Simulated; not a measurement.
**GaP: B on a P site**

Aim: put B on a P site into a supercell of GaP, relax it, and see where its spin, its levels and any extra charge sit.

Computed with an electronic-structure code (DFT PBE, scalar-relativistic, plane waves, PAW, unless a step's input says otherwise).

## 1. The starting structure

The structure is cubic, space group F-43m (No. 216). The conventional cell has a = 5.451 Å, b = 5.451 Å, c = 5.451 Å, α = 90.00°, β = 90.00°, γ = 90.00°. Ga (site symmetry -43m) is surrounded by 4 P at 2.36 Å. P (site symmetry -43m) is surrounded by 4 Ga at 2.36 Å.

Coordinates:

```
Ga P
1.0
     0.00000    8.17575    8.17575
     8.17575    0.00000    8.17575
     8.17575    8.17575    0.00000
Ga P
27 27
Direct
  0.00000 0.00000 0.00000
  0.00000 0.00000 0.33333
  0.00000 0.00000 0.66667
  0.00000 0.33333 0.00000
  0.00000 0.33333 0.33333
  0.00000 0.33333 0.66667
  0.00000 0.66667 0.00000
  0.00000 0.66667 0.33333
  0.00000 0.66667 0.66667
  0.33333 0.00000 0.00000
  0.33333 0.00000 0.33333
  0.33333 0.00000 0.66667
  0.33333 0.33333 0.00000
  0.33333 0.33333 0.33333
  0.33333 0.33333 0.66667
  0.33333 0.66667 0.00000
  0.33333 0.66667 0.33333
  0.33333 0.66667 0.66667
  0.66667 0.00000 0.00000
  0.66667 0.00000 0.33333
  0.66667 0.00000 0.66667
  0.66667 0.33333 0.00000
  0.66667 0.33333 0.33333
  0.66667 0.33333 0.66667
  0.66667 0.66667 0.00000
  0.66667 0.66667 0.33333
  0.66667 0.66667 0.66667
  0.08333 0.08333 0.08333
  0.08333 0.08333 0.41667
  0.08333 0.08333 0.75000
  0.08333 0.41667 0.08333
  0.08333 0.41667 0.41667
  0.08333 0.41667 0.75000
  0.08333 0.75000 0.08333
  0.08333 0.75000 0.41667
  0.08333 0.75000 0.75000
  0.41667 0.08333 0.08333
  0.41667 0.08333 0.41667
  0.41667 0.08333 0.75000
  0.41667 0.41667 0.08333
  0.41667 0.41667 0.41667
  0.41667 0.41667 0.75000
  0.41667 0.75000 0.08333
  0.41667 0.75000 0.41667
  0.41667 0.75000 0.75000
  0.75000 0.08333 0.08333
  0.75000 0.08333 0.41667
  0.75000 0.08333 0.75000
  0.75000 0.41667 0.08333
  0.75000 0.41667 0.41667
  0.75000 0.41667 0.75000
  0.75000 0.75000 0.08333
  0.75000 0.75000 0.41667
  0.75000 0.75000 0.75000
```

The runs take a perfect supercell of 54 atoms; the defect goes to fractional position (0.083, 0.083, 0.083).

## 2. The perfect supercell

File input.yaml:

```yaml
crystal:
  lattice:
    - [0.0, 8.17575, 8.17575]
    - [8.17575, 0.0, 8.17575]
    - [8.17575, 8.17575, 0.0]
  atoms:
    - { symbol: Ga, position: [0.0, 0.0, 0.0] }
    - { symbol: Ga, position: [0.0, 0.0, 0.333333] }
    - { symbol: Ga, position: [0.0, 0.0, 0.666667] }
    - { symbol: Ga, position: [0.0, 0.333333, 0.0] }
    - { symbol: Ga, position: [0.0, 0.333333, 0.333333] }
    - { symbol: Ga, position: [0.0, 0.333333, 0.666667] }
    - { symbol: Ga, position: [0.0, 0.666667, 0.0] }
    - { symbol: Ga, position: [0.0, 0.666667, 0.333333] }
    - { symbol: Ga, position: [0.0, 0.666667, 0.666667] }
    - { symbol: Ga, position: [0.333333, 0.0, 0.0] }
    - { symbol: Ga, position: [0.333333, 0.0, 0.333333] }
    - { symbol: Ga, position: [0.333333, 0.0, 0.666667] }
    - { symbol: Ga, position: [0.333333, 0.333333, 0.0] }
    - { symbol: Ga, position: [0.333333, 0.333333, 0.333333] }
    - { symbol: Ga, position: [0.333333, 0.333333, 0.666667] }
    - { symbol: Ga, position: [0.333333, 0.666667, 0.0] }
    - { symbol: Ga, position: [0.333333, 0.666667, 0.333333] }
    - { symbol: Ga, position: [0.333333, 0.666667, 0.666667] }
    - { symbol: Ga, position: [0.666667, 0.0, 0.0] }
    - { symbol: Ga, position: [0.666667, 0.0, 0.333333] }
    - { symbol: Ga, position: [0.666667, 0.0, 0.666667] }
    - { symbol: Ga, position: [0.666667, 0.333333, 0.0] }
    - { symbol: Ga, position: [0.666667, 0.333333, 0.333333] }
    - { symbol: Ga, position: [0.666667, 0.333333, 0.666667] }
    - { symbol: Ga, position: [0.666667, 0.666667, 0.0] }
    - { symbol: Ga, position: [0.666667, 0.666667, 0.333333] }
    - { symbol: Ga, position: [0.666667, 0.666667, 0.666667] }
    - { symbol: P, position: [0.083333, 0.083333, 0.083333] }
    - { symbol: P, position: [0.083333, 0.083333, 0.416667] }
    - { symbol: P, position: [0.083333, 0.083333, 0.75] }
    - { symbol: P, position: [0.083333, 0.416667, 0.083333] }
    - { symbol: P, position: [0.083333, 0.416667, 0.416667] }
    - { symbol: P, position: [0.083333, 0.416667, 0.75] }
    - { symbol: P, position: [0.083333, 0.75, 0.083333] }
    - { symbol: P, position: [0.083333, 0.75, 0.416667] }
    - { symbol: P, position: [0.083333, 0.75, 0.75] }
    - { symbol: P, position: [0.416667, 0.083333, 0.083333] }
    - { symbol: P, position: [0.416667, 0.083333, 0.416667] }
    - { symbol: P, position: [0.416667, 0.083333, 0.75] }
    - { symbol: P, position: [0.416667, 0.416667, 0.083333] }
    - { symbol: P, position: [0.416667, 0.416667, 0.416667] }
    - { symbol: P, position: [0.416667, 0.416667, 0.75] }
    - { symbol: P, position: [0.416667, 0.75, 0.083333] }
    - { symbol: P, position: [0.416667, 0.75, 0.416667] }
    - { symbol: P, position: [0.416667, 0.75, 0.75] }
    - { symbol: P, position: [0.75, 0.083333, 0.083333] }
    - { symbol: P, position: [0.75, 0.083333, 0.416667] }
    - { symbol: P, position: [0.75, 0.083333, 0.75] }
    - { symbol: P, position: [0.75, 0.416667, 0.083333] }
    - { symbol: P, position: [0.75, 0.416667, 0.416667] }
    - { symbol: P, position: [0.75, 0.416667, 0.75] }
    - { symbol: P, position: [0.75, 0.75, 0.083333] }
    - { symbol: P, position: [0.75, 0.75, 0.416667] }
    - { symbol: P, position: [0.75, 0.75, 0.75] }
basis:
  ecutwfc: 420
  fft_grid_basis: typed
kpoints:
  mp_grid: { grid: [1, 1, 1] }
hamiltonian:
  xc: pbe
  pseudopotentials: { kind: paw }
scf:
  occupations: { method: gaussian, width: 0.05 }
output:
  forces: true
  stress: false
  eigenvalues: true
  bader: false
  write_density: true
  volumetric_format: npy
```

Run with:

```sh
dft run input.yaml --threads 8 --pin off --max-ram 16384MiB --backend cpu --events-out ev --progress --plain --runs-dir out
```

Standard output (excerpt; [...] marks lines left out):

```text
Warning: the atoms were moved onto the symmetric positions of the space group found under crystal.symmetry.tolerance 1.0e-5 (fractional; no operation is sought that the atoms, as they stand in a round, miss by more than twice it, and no atom is moved by as much as it), and the run uses [...]
Warning: RAYON_NUM_THREADS=8 ignored (pool sized by the plan → 8); use --threads N
[...]
Pseudopotentials: kind: paw
Pseudopotential: Ga, paw, valence charge 13, recommended cutoff 420 eV (normal), Ga.paw
Pseudopotential: P, paw, valence charge 5, recommended cutoff 420 eV (normal), P.paw
Functional definition: PBE
[...]
Crystal: 54 atoms, lattice volume = 1092.981 Å³
Basis set: ecut = 420 eV, 21331 PW (Γ), exchange–correlation on 160×160×160 points (8 copies of the dense FFT grid, shifted against one another)
[...]
k-points: 1
[...]
SCF iter   1: F=—  HF=-122554.375161 eV  |F-HF|=—  |Δ(HF+E_count)|=         —  Δρ=4.86e-3  dr2=3.73e-1  ethr=1.77e-3  ⟨swp⟩=9.0  Hψ=1367  notcnv=0
[...]
SCF iter   8: F=-122554.278903 eV  HF=-122554.278903 eV  |F-HF|=1.01e-8  |Δ(HF+E_count)|=   3.11e-7  Δρ=5.12e-7  dr2=1.90e-9  ethr=1.03e-11  ⟨swp⟩=2.0  Hψ=792  notcnv=0
[...]
SCF converged after 8 iterations
Free energy (F): -122554.278903 eV
[...]
E sigma→0 (E₀):  -122554.278903 eV
Fermi energy:    8.056502 eV
[...]
--- Forces (eV/Å), atoms counted from 1 ---
  atom   1  Ga     0.00000000     0.00000000     0.00000000
  atom   2  Ga     0.00000000    -0.00000000     0.00000000
  atom   3  Ga     0.00000000     0.00000000     0.00000000
  atom   4  Ga     0.00000000    -0.00000000     0.00000000
  atom   5  Ga     0.00000000    -0.00000000     0.00000000
  atom   6  Ga     0.00000000     0.00000000     0.00000000
  atom   7  Ga     0.00000000    -0.00000000     0.00000000
  atom   8  Ga     0.00000000    -0.00000000     0.00000000
[...]
--- Band table (eV) ---
[...]
```

Run time: 1.5 s. Hardware: 8 threads of AMD EPYC 9R45 (Zen 5), shared host; peak memory 1.4 GiB.

## 3. Relaxing the defect cell

Atoms within 3.2 Å of the site are nudged at random by about 0.03 Å and given small starting moments, so that symmetry and spin can break.

input.yaml, as its differences from that of step 2:

```diff
@@ -6,6 +6,6 @@
   atoms:
-    - { symbol: Ga, position: [0.0, 0.0, 0.0] }
-    - { symbol: Ga, position: [0.0, 0.0, 0.333333] }
+    - { symbol: Ga, position: [-0.0023337295, 0.0016298913, 0.0014579674], spin: 0.5 }
+    - { symbol: Ga, position: [0.0024410198, -0.0011526373, 0.3337213219], spin: 0.5 }
     - { symbol: Ga, position: [0.0, 0.0, 0.666667] }
-    - { symbol: Ga, position: [0.0, 0.333333, 0.0] }
+    - { symbol: Ga, position: [-0.0047148682, 0.3315589406, -0.0007376809], spin: 0.5 }
     - { symbol: Ga, position: [0.0, 0.333333, 0.333333] }
@@ -15,3 +15,3 @@
     - { symbol: Ga, position: [0.0, 0.666667, 0.666667] }
-    - { symbol: Ga, position: [0.333333, 0.0, 0.0] }
+    - { symbol: Ga, position: [0.3347902764, 0.0008228563, -0.0029815705], spin: 0.5 }
     - { symbol: Ga, position: [0.333333, 0.0, 0.333333] }
@@ -33,3 +33,3 @@
     - { symbol: Ga, position: [0.666667, 0.666667, 0.666667] }
-    - { symbol: P, position: [0.083333, 0.083333, 0.083333] }
+    - { symbol: B, position: [0.0861751801, 0.0834912745, 0.0861584195], spin: 0.5 }
     - { symbol: P, position: [0.083333, 0.083333, 0.416667] }
@@ -60,2 +60,4 @@
     - { symbol: P, position: [0.75, 0.75, 0.75] }
+magnetization:
+  spin_polarized: true
 basis:
@@ -73,5 +75,10 @@
   stress: false
-  eigenvalues: true
+  eigenvalues: false
   bader: false
-  write_density: true
+  write_density: false
   volumetric_format: npy
+  populations: true
+relax:
+  adjacent_minimum: "off"
+  max_steps: 25
+  f_tol: 0.05
```

Run with:

```sh
dft run input.yaml --threads 8 --pin off --max-ram 16384MiB --backend cpu --events-out ev --progress --plain --runs-dir out
```

Standard output:

```text
settings of this run that can trade accuracy for cost: output.eigenvalues: false. Do not mix this run's numbers with those of runs without the same settings; the input reference describes each key
Warning: RAYON_NUM_THREADS=8 ignored (pool sized by the plan → 8); use --threads N
Engine: dft, x86_64-unknown-linux-gnu
[... 2 set-up lines as earlier in the session ...]
Pseudopotential: B, paw, valence charge 3, recommended cutoff 420 eV (normal), B.paw
[... 2 set-up lines as earlier in the session ...]
  parameter kappa = 0.804
  parameter beta = 0.06672455060314922
  exchange = pbe_x(kappa = kappa, mu = beta*pi^2/3)
  correlation = pbe_c(beta = beta)
Crystal: 54 atoms, lattice volume = 1092.981 Å³
Basis set: ecut = 420 eV, 21331 PW (Γ), exchange–correlation on 160×160×160 points (8 copies of the dense FFT grid, shifted against one another)
Bands: 298, of which v1, the nominal top of the filled ones, is band 242 counted from 1 (241 counted from 0)
Symmetry: 1 space group operations
Space group: P1 (ITA 1), of the structure as read, at distance tolerance 1.0e-4 Å
Magnetic group: BNS 1.1 (UNI 1), of the structure as read, at distance tolerance 1.0e-4 Å
k-points: 1
Non-local potential: Ga, projectors of the file, l = 0: 2, l = 1: 2, l = 2: 3, l = 3: 1
Non-local potential: B, projectors of the file, l = 0: 2, l = 1: 2, l = 2: 1
Non-local potential: P, projectors of the file, l = 0: 2, l = 1: 2, l = 2: 2
PAW form: soft (Blöchl's): semilocal exchange-correlation on the pseudo side does not see the compensation charge
PAW one-centre angular grid: Ga, 590 points (default); XC on 64 Gauss nodes
PAW one-centre angular grid: B, 110 points (default); XC on 64 Gauss nodes
PAW one-centre angular grid: P, 110 points (default); XC on 64 Gauss nodes
Initial density: superposition of atomic densities (chi_scale 0.1, normalization cell)
Starting moments: Σ|m| = 2.5 μB on 5 of 54 sites
Initial wavefunctions: pseudopotential atomic-orbital guess
Functional: x = pbe(κ = 0.804, μ = 0.2195149727645171), c = pbe(β = 0.06672455060314922)
SCF iter   1: F=—  HF=-121959.787047 eV  |F-HF|=—  |Δ(HF+E_count)|=         —  Δρ=2.91e-2 (↑2.91e-2 ↓2.82e-2)  dr2=3.50e1  dr2_m=1.95e0  M=1.971 μB ∫|m|=1.977 μB  β_m=0.30  ethr=3.10e-3  ⟨swp⟩=8.0  Hψ=2427  notcnv=0
preconditioner: auto → Kerker (q_TF=auto, 2.382 Å⁻¹)  [metal: Δε(μ)=0.006 eV  Ē_g=13.125 eV  σ=0.050 eV  W_gap=0.06  n_scr=258 (ndim 8)  ℏωp=24.7 eV  f_vac=0.000  D(μ)=23.60/eV (n_scr^D=136)]
spin=Collinear: Kerker preconditioning applied to the charge; magnetization (m = ρ↑ − ρ↓) channel mixes plain (no charge-response kernel on spin).
SCF iter   2: F=—  HF=-121955.069051 eV  |F-HF|=—  |Δ(HF+E_count)|=    4.72e0  Δρ=2.15e-2 (↑2.15e-2 ↓2.14e-2)  dr2=1.88e1  dr2_m=9.85e-1  M=1.999 μB ∫|m|=2.015 μB  β_m=0.30  ethr=3.10e-3  ⟨swp⟩=2.0  Hψ=719  notcnv=0  defer=80
SCF iter   3: F=—  HF=-121950.888892 eV  |F-HF|=—  |Δ(HF+E_count)|=    4.18e0  Δρ=8.96e-3 (↑8.34e-3 ↓8.96e-3)  dr2=1.37e0  dr2_m=4.99e-1  M=2.000 μB ∫|m|=2.032 μB  β_m=0.30  ethr=3.10e-3  ⟨swp⟩=3.0  Hψ=787  notcnv=0  defer=80
SCF iter   4: F=—  HF=-121950.801900 eV  |F-HF|=—  |Δ(HF+E_count)|=   8.70e-2  Δρ=5.93e-3 (↑5.93e-3 ↓5.55e-3)  dr2=4.59e-1  dr2_m=2.49e-1  M=2.000 μB ∫|m|=2.042 μB  β_m=0.30  ethr=2.83e-4  ⟨swp⟩=3.0  Hψ=1204  notcnv=0  defer=80
SCF iter   5: F=—  HF=-121950.937591 eV  |F-HF|=—  |Δ(HF+E_count)|=   1.36e-1  Δρ=3.95e-3 (↑3.95e-3 ↓3.77e-3)  dr2=1.15e-1  dr2_m=1.25e-1  M=2.000 μB ∫|m|=2.050 μB  β_m=0.30  ethr=9.47e-5  ⟨swp⟩=2.0  Hψ=710  notcnv=0  defer=80
SCF iter   6: F=—  HF=-121950.993677 eV  |F-HF|=—  |Δ(HF+E_count)|=   5.61e-2  Δρ=2.80e-3 (↑2.60e-3 ↓2.80e-3)  dr2=5.00e-2  dr2_m=6.37e-2  M=2.000 μB ∫|m|=2.060 μB  β_m=0.30  ethr=2.38e-5  ⟨swp⟩=2.0  Hψ=1032  notcnv=0  defer=80
[... 132 lines left out ...]
    - { symbol: Ga, position: [0.6665344289781394, 0.6665302478670876, 0.6665974990338325] }
    - { symbol: B, position: [0.08153949081189264, 0.08832797365237789, 0.08193108972460614] }
    - { symbol: P, position: [0.08263866755781119, 0.08303133858630735, 0.41387954247994485] }
    - { symbol: P, position: [0.0826351199956267, 0.0831282909729513, 0.7538358685993132] }
    - { symbol: P, position: [0.08182625583581918, 0.41712885865214144, 0.0817772374753323] }
    - { symbol: P, position: [0.08358531495226804, 0.4156545505182433, 0.41696564514963186] }
    - { symbol: P, position: [0.08182990404539331, 0.4172153897048995, 0.7524625451727316] }
    - { symbol: P, position: [0.08292325993680433, 0.7531258192960621, 0.08304958241891491] }
    - { symbol: P, position: [0.08292898409470983, 0.7529588908092026, 0.4144742182501462] }
    - { symbol: P, position: [0.08313512041972176, 0.751195496331367, 0.7495648412705028] }
    - { symbol: P, position: [0.4138191741163013, 0.08315026051431249, 0.0827086869536374] }
    - { symbol: P, position: [0.4168652537625863, 0.0825876269575406, 0.41698541521395843] }
    - { symbol: P, position: [0.4137486142912742, 0.08314432899937982, 0.7538082751992687] }
    - { symbol: P, position: [0.41698137136896146, 0.415790907553556, 0.08356994616334995] }
    - { symbol: P, position: [0.4171066624038321, 0.415686560916505, 0.4169671209179559] }
    - { symbol: P, position: [0.4160259546901169, 0.41672459835315295, 0.7502806351557634] }
    - { symbol: P, position: [0.4142392870624958, 0.7531829728017578, 0.08299647590914117] }
    - { symbol: P, position: [0.4162740956081051, 0.7500329704721653, 0.41631854762093434] }
    - { symbol: P, position: [0.41627140115533867, 0.7500578798773375, 0.7507203587532864] }
    - { symbol: P, position: [0.753642663375381, 0.08311791214487385, 0.082765634919652] }
    - { symbol: P, position: [0.7537558604957342, 0.08300725839314071, 0.41390632593868126] }
    - { symbol: P, position: [0.7495984681262002, 0.08447395082229048, 0.7496533073770567] }
    - { symbol: P, position: [0.7525936915312017, 0.41708576746497655, 0.08181592904319546] }
    - { symbol: P, position: [0.750320548362645, 0.4166632147227216, 0.41601802003860455] }
    - { symbol: P, position: [0.7503101824903394, 0.4166953129517851, 0.7503052807611404] }
    - { symbol: P, position: [0.7494848558745475, 0.7511437704693287, 0.0832119443712489] }
    - { symbol: P, position: [0.7506640229133522, 0.7499977815565949, 0.4163554197341537] }
    - { symbol: P, position: [0.7494351446518805, 0.7511763311665933, 0.7495742474750385] }
--- Löwdin populations: 54 sites ---
  site symbol       q [e]    m [muB]
     0     Ga     12.8169     0.0449
     1     Ga     12.8170     0.0420
     2     Ga     12.9019     0.0086
     3     Ga     12.8288    -0.0139
     4     Ga     12.9074    -0.0053
     5     Ga     12.9074    -0.0051
     6     Ga     12.9026     0.0052
     7     Ga     12.9069    -0.0033
     8     Ga     12.9026     0.0050
     9     Ga     12.8168     0.0448
    10     Ga     12.9086    -0.0060
    11     Ga     12.9085    -0.0059
    12     Ga     12.9075    -0.0052
    13     Ga     12.9034    -0.0052
    14     Ga     12.9074    -0.0051
    15     Ga     12.9069    -0.0034
    16     Ga     12.9069    -0.0033
    17     Ga     12.9050    -0.0007
    18     Ga     12.9018     0.0087
    19     Ga     12.9086    -0.0060
    20     Ga     12.9019     0.0086
    21     Ga     12.9075    -0.0052
    22     Ga     12.9074    -0.0053
    23     Ga     12.9055    -0.0011
    24     Ga     12.9026     0.0052
    25     Ga     12.9050    -0.0008
    26     Ga     12.9050    -0.0008
    27      B      3.6547     0.3808
    28      P      5.0327     0.1026
    29      P      5.0329     0.1016
    30      P      5.0372     0.0784
    31      P      5.0339     0.0527
    32      P      5.0378     0.0749
    33      P      5.0427     0.0563
    34      P      5.0431     0.0540
    35      P      5.0383     0.0302
    36      P      5.0327     0.1021
    37      P      5.0316     0.0607
    38      P      5.0329     0.1014
    39      P      5.0338     0.0530
    40      P      5.0339     0.0527
    41      P      5.0429     0.0225
    42      P      5.0427     0.0565
    43      P      5.0436     0.0213
    44      P      5.0436     0.0213
    45      P      5.0327     0.1020
    46      P      5.0328     0.1024
    47      P      5.0374     0.0343
    48      P      5.0372     0.0786
    49      P      5.0429     0.0225
    50      P      5.0429     0.0225
    51      P      5.0383     0.0304
    52      P      5.0436     0.0213
    53      P      5.0383     0.0302
  spilling = 0.002593 (of n_electrons = 484.000000)
settings of this run that can trade accuracy for cost: output.eigenvalues: false. Do not mix this run's numbers with those of runs without the same settings; the input reference describes each key
```

Run time: 26 s. Hardware: 8 threads of AMD EPYC 9R45 (Zen 5), shared host; peak memory 2.2 GiB.

| step | energy from step 1 (eV) | largest force component (eV/Å) |
| --- | --- | --- |
| 1 | 0.000 | 1.358 |
| 2 | -0.792 | 0.518 |
| 3 | -0.894 | 0.201 |
| 4 | -0.903 | 0.046 |
| 5 | -0.903 | 0.047 |
| 6 | -0.904 | 0.049 |
| 7 | -0.906 | 0.021 |
| 8 | -0.906 | 0.017 |
| 9 | -0.906 | 0.011 |

(Continued in part 2 of 4.)
